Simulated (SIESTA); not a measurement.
TaCuN2:

```
CELL_PARAMETERS angstrom
1.56800 0.90529 5.81267
-1.56800 0.90529 5.81267
0.00000 -1.81057 5.81267
ATOMIC_POSITIONS crystal
Ta 0.50000 0.50000 0.50000
Cu 0.00000 0.00000 0.00000
N 0.88100 0.88100 0.88100
N 0.11900 0.11900 0.11900
```

Base run:

* Program: SIESTA 5.4.2
* Functional: LDA
* Potentials or basis: PseudoDojo 0.4 standard (LDA files)
* Basis: DZP (energy shift 0.003 Ry; two zetas on semicore shells)
* Grid cutoff: 800 Ry
* Energy shift: 0.003 Ry
* k mesh: 10 × 10 × 10
* Occupations: fermi-dirac, width 0.05 eV
* Spin: no spin polarisation

Its results: band gap on the k mesh 0.76 eV, indirect (least direct gap 1.25 eV); pressure 17.3 GPa; largest force 6.834 eV/Å.

Problem. The run is repeated on the same cell with these changes: functional from LDA to PBEsol; potentials or basis from PseudoDojo 0.4 standard (LDA files) to PseudoDojo 0.4 standard (PBEsol files). What comes out?

Solution. Band gap on the k mesh 0.78 eV, indirect (least direct gap 1.28 eV); pressure 23.0 GPa; largest force 6.974 eV/Å.

Caveats: short orbitals over semicore shells can move pressures by several GPa; spin-orbit coupling is left out, which moves the levels of the heavy elements; the basis of atomic orbitals isn't converged, which shifts pressures, moduli and gaps; forces of over 1 eV/Å show positions far from the minimum, so gaps and moduli don't describe the material at rest.

A k mesh can miss the band edges.

Not every run made on this cell is shown here.

Wall-clock times with 4 atoms in the input: LDA band structure, 5.8 min; PBEsol band structure, 5.9 min. They ran on one thread of Arm Neoverse V2. Launch command: `siesta TaCuN2.fdf > TaCuN2.out 2>&1`. The times give a sense of scale, and aren't a controlled comparison. The hosts were shared with other jobs.
